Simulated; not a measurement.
**AgI: stress in a strained cell**

AgI is deformed so: zz strain of +2 %. What stress and forces result, by LAPW, PAW and all-electron datasets made for the crystal?

Computed with an electronic-structure code (DFT PBE, scalar-relativistic, unless a step's input says otherwise).

## (1) Starting point

It takes space group P4/nmm (No. 129, tetragonal). Conventional cell: a = 4.580 Å, b = 4.580 Å, c = 6.000 Å, α = 90.00°, β = 90.00°, γ = 90.00°. Ag (site symmetry -4m2) has 4 I at 2.91 Å and 4 Ag at 3.24 Å as nearest neighbours. I (site symmetry 4mm) has 4 Ag at 2.91 Å as nearest neighbours.

Coordinates:

```xyz
4
Lattice="4.5800 0.0000 0.0000 0.0000 4.5800 0.0000 0.0000 0.0000 6.0000" Properties=species:S:1:pos:R:3 pbc="T T T"
Ag    0.0000    0.0000    0.0000
Ag    2.2900    2.2900    0.0000
I     2.2900    0.0000    1.8000
I     0.0000    2.2900    4.2000
```

Atoms are numbered in the order of the input: Ag1, Ag2, I3, I4.

## (2) The deformed structure

Space group P4/nmm before, P4/nmm after.

## (3) LAPW, all electrons

Contents of input.yaml:

```yaml
crystal:
  lattice:
    - [4.58, 0.0, 0.0]
    - [0.0, 4.58, 0.0]
    - [0.0, 0.0, 6.12]
  atoms:
    - { symbol: Ag, position: [0.0, 0.0, 0.0] }
    - { symbol: Ag, position: [0.5, 0.5, 0.0] }
    - { symbol: I, position: [0.5, 0.0, 0.3] }
    - { symbol: I, position: [0.0, 0.5, 0.7] }
kpoints:
  mp_grid: { grid: [5, 5, 4] }
  band_path:
    path:
      - [0.0, 0.0, 0.0]
      - [0.0, 0.5, 0.0]
      - [0.5, 0.5, 0.0]
      - [0.0, 0.0, 0.0]
      - [0.0, 0.0, 0.5]
      - [0.0, 0.5, 0.5]
      - [0.5, 0.5, 0.5]
      - [0.0, 0.0, 0.5]
      - [0.0, 0.5, 0.0]
    npoints: 5
scf:
  occupations: { method: fermi_dirac, width: 0.01 }
hamiltonian:
  xc: pbe
  pseudopotentials: { kind: all_electron, lapw: { basis_error: 0.001 } }
output:
  forces: true
  stress: true
  eigenvalues: true
```

Started as:

```sh
$ dft run input.yaml --threads 1 --pin off --max-ram 4096MiB --backend cpu --events-out ev --progress --plain --runs-dir out
```

Standard output:

```text
LAPW: plane waves up to 7.651 Å⁻¹, error target 1.0e-3 eV per atom; small_component_spin mean_spin; Ag in spheres of 1.492 Å, 19 of its electrons in bands, Dirac shells []; I in spheres of 1.443 Å, 25 of its electrons in bands, Dirac shells []
Engine: dft
Pseudopotentials: kind: all_electron
Pseudopotential: Ag, LAPW, valence charge 19, Koelling and Harmon's equation, gaussian nucleus
Pseudopotential: I, LAPW, valence charge 25, Koelling and Harmon's equation, gaussian nucleus
Functional definition: PBE
  parameter kappa = 0.804
  parameter beta = 0.06672455060314922
  exchange = pbe_x(kappa = kappa, mu = beta*pi^2/3)
  correlation = pbe_c(beta = beta)
Crystal: 4 atoms, lattice volume = 128.376 Å³
Basis set: ecut = 223.04228050952824 eV, 991 PW (Γ), exchange–correlation at level 2
Bands: 53, of which v1, the nominal top of the filled ones, is band 44 counted from 1 (43 counted from 0)
Symmetry: 16 space group operations
Space group: P4/nmm (ITA 129), of the structure as read, at distance tolerance 5.0e-5 Å
k-points: 18 of 100
Non-local potential: Ag, projectors of the file, none
Non-local potential: I, projectors of the file, none
Initial density: superposition of atomic densities (chi_scale 0.1, normalization cell, long waves kept (reshape's long-wave potential 0.12 eV rms))
Initial wavefunctions: plane waves of lowest kinetic energy (no species holds an atomic orbital)
Functional: x = pbe(κ = 0.804, μ = 0.2195149727645171), c = pbe(β = 0.06672455060314922)
iter 1 solved again at ethr=3.70e-4 eV; its pass at ethr=1.00e-1 eV (dr2=3.26e-1 eV) is discarded
SCF iter   1: F=—  HF=-676597.509448 eV  |F-HF|=—  |Δ(HF+E_count)|=         —  Δρ=1.08e-2  dr2=3.28e-1  ethr=3.70e-4  ⟨swp⟩=2.9  Hψ=6176  notcnv=0
preconditioner: auto → Resta (q_TF=auto, 2.562 Å⁻¹)  ε∞=5.1  [insulator: Δε(μ)=1.203 eV  Ē_g=9.684 eV  σ=0.010 eV  W_gap=1.00  n_scr=36 (ndim 8)  ℏωp=19.7 eV  f_vac=0.190  D(μ)=0.00/eV (n_scr^D=0)  ε∞_Penn≈5.1]
SCF iter   2: F=—  HF=-676597.335692 eV  |F-HF|=—  |Δ(HF+E_count)|=   1.74e-1  Δρ=4.54e-3  dr2=5.22e-2  ethr=3.70e-4  ⟨swp⟩=3.1  Hψ=3071  notcnv=0
SCF iter   3: F=—  HF=-676597.299727 eV  |F-HF|=—  |Δ(HF+E_count)|=   3.60e-2  Δρ=4.05e-3  dr2=3.91e-2  ethr=5.93e-5  ⟨swp⟩=2.2  Hψ=2941  notcnv=0
SCF iter   4: F=—  HF=-676597.295815 eV  |F-HF|=—  |Δ(HF+E_count)|=         —  Δρ=1.39e-3  dr2=5.21e-3  ethr=4.44e-5  ⟨swp⟩=2.0  Hψ=2934  notcnv=0
the basis was enlarged: its passes take 66.1 KiB over the memory plan, 1 of 1 planned eigensolver slots
iter 5 solved again at ethr=2.50e-7 eV; its pass at ethr=5.92e-6 eV (dr2=2.20e-4 eV) is discarded
SCF iter   5: F=—  HF=-676597.296275 eV  |F-HF|=—  |Δ(HF+E_count)|=   4.59e-4  Δρ=2.77e-4  dr2=2.20e-4  ethr=2.50e-7  ⟨swp⟩=2.0  Hψ=4878  notcnv=0
SCF iter   6: F=—  HF=-676597.296460 eV  |F-HF|=—  |Δ(HF+E_count)|=   1.85e-4  Δρ=1.31e-4  dr2=4.51e-5  ethr=2.50e-7  ⟨swp⟩=3.0  Hψ=2910  notcnv=0
SCF iter   7: F=—  HF=-676597.296511 eV  |F-HF|=—  |Δ(HF+E_count)|=   5.09e-5  Δρ=4.21e-5  dr2=5.15e-6  ethr=5.12e-8  ⟨swp⟩=3.0  Hψ=2922  notcnv=0
SCF iter   8: F=—  HF=-676597.296523 eV  |F-HF|=—  |Δ(HF+E_count)|=   1.27e-5  Δρ=1.76e-5  dr2=1.19e-6  ethr=5.85e-9  ⟨swp⟩=3.0  Hψ=2994  notcnv=0
SCF iter   9: F=-676597.296525 eV  HF=-676597.296525 eV  |F-HF|=8.29e-8  |Δ(HF+E_count)|=   1.27e-6  Δρ=5.04e-6  dr2=7.01e-8  ethr=1.35e-9  ⟨swp⟩=3.0  Hψ=2950  notcnv=0
SCF 1 converged in 9 iterations: F = -676597.296525 eV  dr2 = 7.01e-8
NSCF: frozen V_eff on 41 k-points
SCF converged after 9 iterations
Free energy (F): -676597.296525 eV
Harris-Foulkes:  -676597.296525 eV  (|F-HF|=8.29e-8)
Internal energy: -676597.296525 eV  (E = F + TS)
E sigma→0 (E₀):  -676597.296525 eV
Fermi energy:    9.538490 eV
--- Per-component energies (eV) ---
  E_band       = -3420.830614
  E_kinetic    = 712382.106159
  E_xc         = -18014.342085
  E_electrostatic = -1370965.060598  (all electrons and nuclei)
  E_smearing   = -0.000000  (= −TS)
  E_closure    = 0.000000  (closes the sum)
  E_atoms      = -676587.926139  (free atoms, spherical and without spin; not in F)
  Σ components = -676597.296525   (vs F -676597.296525, Δ=0.00e0)
  Basis errors (estimates in eV, not in F): energy 4.3e-4 per atom: plane waves 3.9e-4 (2.1e-4 summed), levels above the bands 0.0e0, relativity 6.7e-8, radial functions 3.8e-5, core shells 1.9e-7; eigenvalues (radial functions only) 1.1e-6; not estimated: angular momenta, meshes, grids; target (lapw.basis_error) 1.0e-3; muffin-tin radii Ag 1.492 Å, I 1.443 Å
--- Forces (eV/Å), atoms counted from 1 ---
  atom   1  Ag    -0.00000000     0.00000000     0.00000000
  atom   2  Ag     0.00000000     0.00000000    -0.00000000
  atom   3  I      0.00000000     0.00000000    -0.31981832
  atom   4  I     -0.00000000     0.00000000     0.31981832
  max |Σ_I F_I| component: 5.55e-17 eV/Å
--- Stress (GPa, compression-positive) ---
       -0.119692       0.000000      -0.000000
        0.000000      -0.119692       0.000000
       -0.000000       0.000000       0.097458
  P = ⅓ Tr σ = -0.0473 GPa (-0.473 kbar)
--- Band table (eV; the first three rows and the last of 18) ---
  k-point 0: bands = ["-165.9546", "-165.9546", "-112.9691", "-112.9691", "-112.9330", "-112.9330", "-112.9330", "-112.9330", "-81.6818", "-81.6799", "-45.2086", "-45.2086", "-45.1890", "-45.1890", "-45.1811", "-45.1777", "-35.7530", "-35.7528", "-35.7446", "-35.7446", "-35.7439", "-35.7439", "-35.7145", "-35.7141", "-35.7132", "-35.7126", "-3.7341", "-3.1448", "4.2791", "4.8185", "4.8950", "4.8950", "5.0586", "5.5663", "5.5663", "6.0664", "6.2553", "6.2898", "6.6985", "7.0996", "7.0996", "8.1500", "8.8836", "8.8836", "10.1864", "12.4051", "13.0729", "14.1746", "14.1746", "15.1710", "17.8083", "18.0278", "18.7992"]
  k-point 1: bands = ["-165.9546", "-165.9546", "-112.9691", "-112.9691", "-112.9330", "-112.9330", "-112.9330", "-112.9330", "-81.6818", "-81.6799", "-45.2086", "-45.2086", "-45.1890", "-45.1890", "-45.1811", "-45.1777", "-35.7531", "-35.7528", "-35.7446", "-35.7446", "-35.7439", "-35.7439", "-35.7144", "-35.7142", "-35.7132", "-35.7126", "-3.6648", "-3.2231", "4.3257", "4.7362", "4.8209", "4.8209", "5.0589", "5.6298", "5.6298", "6.0762", "6.2707", "6.2898", "6.6985", "7.2991", "7.2991", "7.8932", "8.6070", "8.6070", "10.9681", "12.5642", "13.1677", "14.3826", "14.4385", "14.4385", "16.6342", "18.3092", "18.3092"]
  k-point 2: bands = ["-165.9546", "-165.9546", "-112.9691", "-112.9691", "-112.9330", "-112.9330", "-112.9330", "-112.9330", "-81.6818", "-81.6799", "-45.2086", "-45.2086", "-45.1890", "-45.1890", "-45.1811", "-45.1777", "-35.7530", "-35.7528", "-35.7446", "-35.7446", "-35.7439", "-35.7439", "-35.7143", "-35.7142", "-35.7132", "-35.7127", "-3.5525", "-3.3445", "4.4197", "4.6075", "4.7599", "4.7599", "5.0592", "5.6777", "5.6777", "6.0860", "6.2709", "6.2897", "6.6985", "7.6497", "7.6497", "7.7386", "8.1869", "8.1869", "12.0539", "12.8527", "12.9453", "13.6874", "14.7625", "14.7625", "15.6084", "17.5283", "17.5283"]
  k-point 17: bands = ["-165.9546", "-165.9546", "-112.9691", "-112.9691", "-112.9330", "-112.9330", "-112.9330", "-112.9330", "-81.6809", "-81.6807", "-45.2102", "-45.2083", "-45.1895", "-45.1876", "-45.1796", "-45.1793", "-35.7528", "-35.7528", "-35.7446", "-35.7446", "-35.7441", "-35.7440", "-35.7141", "-35.7141", "-35.7130", "-35.7129", "-3.2768", "-3.2538", "4.6759", "4.8570", "5.1872", "5.2373", "5.2838", "5.3674", "5.6381", "5.6589", "6.0099", "6.1001", "6.1977", "6.2738", "6.6787", "7.2237", "7.3509", "7.8373", "12.7917", "13.2811", "13.5441", "14.2435", "16.1682", "16.4650", "16.4993", "17.0806", "17.8424"]
```

It took 27 s on 1 thread of Intel Xeon Platinum 8488C (Sapphire Rapids), shared host; peak memory 0.44 GiB.

In short: pressure -0.05 GPa; gap 1.30 eV, direct at Γ; largest force 0.320 eV/Å.

## (4) PAW with frozen cores

Contents of input.yaml:

```yaml
crystal:
  lattice:
    - [4.58, 0.0, 0.0]
    - [0.0, 4.58, 0.0]
    - [0.0, 0.0, 6.12]
  atoms:
    - { symbol: Ag, position: [0.0, 0.0, 0.0] }
    - { symbol: Ag, position: [0.5, 0.5, 0.0] }
    - { symbol: I, position: [0.5, 0.0, 0.3] }
    - { symbol: I, position: [0.0, 0.5, 0.7] }
kpoints:
  mp_grid: { grid: [5, 5, 4] }
scf:
  occupations: { method: fermi_dirac, width: 0.01 }
hamiltonian:
  xc: pbe
  pseudopotentials: { kind: paw }
output:
  forces: true
  stress: true
  eigenvalues: true
  efg: { contact_densities: true }
```

Started as:

```sh
$ dft run input.yaml --threads 1 --pin off --max-ram 4096MiB --backend cpu --events-out ev --progress --plain --runs-dir out
```

Standard output:

```text
Ag, I: output.efg is read without spin–orbit coupling, which moves field gradients at and beside such atoms by some per cent and up to a factor of two; PAW files take it under magnetization.noncollinear and magnetization.spin_orbit
Engine: dft
Pseudopotentials: kind: paw
Pseudopotential: Ag, paw, valence charge 19, recommended cutoff 420 eV (normal)
Pseudopotential: I, paw, valence charge 17, recommended cutoff 420 eV (normal)
Functional definition: PBE
  parameter kappa = 0.804
  parameter beta = 0.06672455060314922
  exchange = pbe_x(kappa = kappa, mu = beta*pi^2/3)
  correlation = pbe_c(beta = beta)
Crystal: 4 atoms, lattice volume = 128.376 Å³
Basis set: ecut = 420 eV, 2517 PW (Γ), exchange–correlation on 64×64×90 points (8 copies of the dense FFT grid, shifted against one another)
Bands: 44, of which v1, the nominal top of the filled ones, is band 36 counted from 1 (35 counted from 0)
Symmetry: 16 space group operations
Space group: P4/nmm (ITA 129), of the structure as read, at distance tolerance 5.0e-5 Å
k-points: 18 of 100
Non-local potential: Ag, projectors of the file, l = 0: 3, l = 1: 2, l = 2: 2, l = 3: 1
Non-local potential: I, projectors of the file, l = 0: 2, l = 1: 2, l = 2: 2, l = 3: 2
PAW form: soft (Blöchl's): semilocal exchange-correlation on the pseudo side does not see the compensation charge
PAW one-centre angular grid: Ag, 590 points (default); XC on 64 Gauss nodes
PAW one-centre angular grid: I, 590 points (default); XC on 64 Gauss nodes
Initial density: superposition of atomic densities (neutral atoms: chi_scale 0, normalization atom), corrected by the library's trained network
Initial wavefunctions: pseudopotential atomic-orbital guess
Functional: x = pbe(κ = 0.804, μ = 0.2195149727645171), c = pbe(β = 0.06672455060314922)
SCF iter   1: F=—  HF=-30207.847821 eV  |F-HF|=—  |Δ(HF+E_count)|=         —  Δρ=7.00e-4  dr2=5.02e-4  ethr=1.77e-3  ⟨swp⟩=8.4  Hψ=3475  notcnv=0
preconditioner: auto → Resta (q_TF=auto, 2.478 Å⁻¹)  ε∞=5.2  [insulator: Δε(μ)=1.298 eV  Ē_g=9.631 eV  σ=0.010 eV  W_gap=1.00  n_scr=36 (ndim 8)  ℏωp=19.7 eV  f_vac=0.152  D(μ)=0.00/eV (n_scr^D=0)  ε∞_Penn≈5.2]
SCF iter   2: F=—  HF=-30207.848848 eV  |F-HF|=—  |Δ(HF+E_count)|=   1.03e-3  Δρ=4.56e-4  dr2=3.36e-4  ethr=6.97e-7  ⟨swp⟩=3.0  Hψ=1968  notcnv=0  defer=45
SCF iter   3: F=—  HF=-30207.849018 eV  |F-HF|=—  |Δ(HF+E_count)|=   1.70e-4  Δρ=1.90e-4  dr2=4.32e-5  ethr=4.67e-7  ⟨swp⟩=2.0  Hψ=1130  notcnv=0  defer=27
automatic band count: iteration 3 solves 43 bands in place of 44: the levels show a gap, and the empty bands left out lie too high to hold charge; the band table lists the bands solved (type scf.n_extra_bands for more)
SCF iter   4: F=—  HF=-30207.849099 eV  |F-HF|=—  |Δ(HF+E_count)|=   8.18e-5  Δρ=4.28e-5  dr2=1.79e-6  ethr=6.00e-8  ⟨swp⟩=2.0  Hψ=1155  notcnv=0  defer=27
SCF iter   5: F=—  HF=-30207.849103 eV  |F-HF|=—  |Δ(HF+E_count)|=   3.21e-6  Δρ=2.15e-5  dr2=6.61e-7  ethr=2.48e-9  ⟨swp⟩=2.0  Hψ=1251  notcnv=0  defer=27
SCF iter   6: F=-30207.849103 eV  HF=-30207.849103 eV  |F-HF|=3.23e-8  |Δ(HF+E_count)|=   3.64e-7  Δρ=4.12e-6  dr2=2.88e-8  ethr=1.39e-10  ⟨swp⟩=7.9  Hψ=3805  notcnv=0
SCF 1 converged in 6 iterations: F = -30207.849103 eV  dr2 = 2.88e-8
SCF converged after 6 iterations
Free energy (F): -30207.849103 eV
Harris-Foulkes:  -30207.849103 eV  (|F-HF|=3.23e-8)
Internal energy: -30207.849103 eV  (E = F + TS)
E sigma→0 (E₀):  -30207.849103 eV
Fermi energy:    8.147859 eV
--- Per-component energies (eV) ---
  E_band       = -1501.690039
  E_kinetic    = 1432.018724
  E_local      = -11003.191724  (includes V_loc(G=0)·N_el)
  E_nonlocal   = -16.945280
  E_hartree    = 5235.589924
  E_xc         = -622.612291
  E_vxc        = -722.496725  (∫ρ·V_xc dr)
  E_paw        = -17440.656813  (= ΣΔE_a)
  E_vpaw       = -1662.248986  (= ΣTr[D̂ρ^β])
  E_aug_tail   = 0.000636  (compensation charges beyond the density's cutoff)
  E_ewald      = -7792.052279
  E_smearing   = -0.000000  (= −TS)
  E_closure    = 0.000000  (closes the sum)
  Σ components = -30207.849103   (vs F -30207.849103, Δ=0.00e0)
--- Forces (eV/Å), atoms counted from 1 ---
  atom   1  Ag    -0.00000000     0.00000000    -0.00000000
  atom   2  Ag     0.00000000     0.00000000    -0.00000000
  atom   3  I     -0.00000000     0.00000000    -0.32064318
  atom   4  I      0.00000000     0.00000000     0.32064318
  max |Σ_I F_I| component: 3.25e-19 eV/Å
--- Stress (GPa, compression-positive) ---
       -0.127617       0.000000      -0.000000
        0.000000      -0.127617       0.000000
       -0.000000       0.000000       0.089127
  P = ⅓ Tr σ = -0.0554 GPa (-0.554 kbar)
--- PAW observables at the nuclei: V_zz in 10²¹ V/m², potentials from the cell's mean, atoms counted from 1 ---
  atom   1  Ag V_zz =    -0.839417   η = 0.0000   by run symmetry: allowed
            electrostatic potential = -7474.605729 V   contact ρ = 948369.076105 e/Å³
  atom   2  Ag V_zz =    -0.839417   η = 0.0000   by run symmetry: allowed
            electrostatic potential = -7474.605729 V   contact ρ = 948369.076105 e/Å³
  atom   3  I  V_zz =   +12.949624   η = 0.0000   by run symmetry: allowed
            electrostatic potential = -8888.457940 V   contact ρ = 1603938.161021 e/Å³
  atom   4  I  V_zz =   +12.949624   η = 0.0000   by run symmetry: allowed
            electrostatic potential = -8888.457940 V   contact ρ = 1603938.161021 e/Å³
--- Band table (eV; the first three rows and the last of 18) ---
  k-point 0: bands = ["-83.0668", "-83.0648", "-46.5965", "-46.5965", "-46.5769", "-46.5769", "-46.5676", "-46.5642", "-37.1447", "-37.1444", "-37.1349", "-37.1349", "-37.1342", "-37.1342", "-37.1012", "-37.1008", "-37.0999", "-37.0993", "-5.1241", "-4.5348", "2.8882", "3.4279", "3.5050", "3.5050", "3.6683", "4.1763", "4.1763", "4.6771", "4.8655", "4.8996", "5.3085", "5.7094", "5.7094", "6.7586", "7.4936", "7.4936", "8.7952", "11.0142", "11.6816", "12.7828", "12.7828", "13.7796", "16.4170"]
  k-point 1: bands = ["-83.0668", "-83.0648", "-46.5964", "-46.5964", "-46.5769", "-46.5769", "-46.5676", "-46.5642", "-37.1447", "-37.1444", "-37.1349", "-37.1349", "-37.1342", "-37.1342", "-37.1011", "-37.1008", "-37.0999", "-37.0994", "-5.0548", "-4.6131", "2.9349", "3.3456", "3.4309", "3.4309", "3.6686", "4.2398", "4.2398", "4.6870", "4.8808", "4.8996", "5.3085", "5.9088", "5.9088", "6.5019", "7.2169", "7.2169", "9.5767", "11.1732", "11.7764", "12.9913", "13.0468", "13.0468", "15.2437"]
  k-point 2: bands = ["-83.0668", "-83.0648", "-46.5965", "-46.5965", "-46.5769", "-46.5769", "-46.5676", "-46.5642", "-37.1447", "-37.1444", "-37.1349", "-37.1349", "-37.1342", "-37.1342", "-37.1010", "-37.1009", "-37.0999", "-37.0994", "-4.9424", "-4.7345", "3.0288", "3.2170", "3.3698", "3.3698", "3.6689", "4.2878", "4.2878", "4.6968", "4.8810", "4.8995", "5.3085", "6.2593", "6.2593", "6.3472", "6.7969", "6.7969", "10.6621", "11.4617", "11.5543", "12.2962", "13.3708", "13.3708", "14.2182"]
  k-point 17: bands = ["-83.0659", "-83.0657", "-46.5980", "-46.5962", "-46.5773", "-46.5755", "-46.5661", "-46.5658", "-37.1444", "-37.1444", "-37.1349", "-37.1349", "-37.1344", "-37.1343", "-37.1007", "-37.1007", "-37.0997", "-37.0997", "-4.6668", "-4.6438", "3.2852", "3.4663", "3.7968", "3.8467", "3.8937", "3.9769", "4.2487", "4.2693", "4.6201", "4.7106", "4.8073", "4.8832", "5.2885", "5.8326", "5.9608", "6.4467", "11.4007", "11.8904", "12.1524", "12.8522", "14.7784", "15.0750", "15.1083"]
```

Run time: 5.1 s. Hardware: 1 thread of Intel Xeon Platinum 8488C (Sapphire Rapids), shared host; peak memory 0.51 GiB.

Read from it: pressure -0.06 GPa; gap on the k mesh 1.30 eV; largest force 0.321 eV/Å; Vzz Ag1 -0.84 (η = 0.00), I3 12.95 (η = 0.00) (10²¹ V/m²).

[end of part 1 of 2]
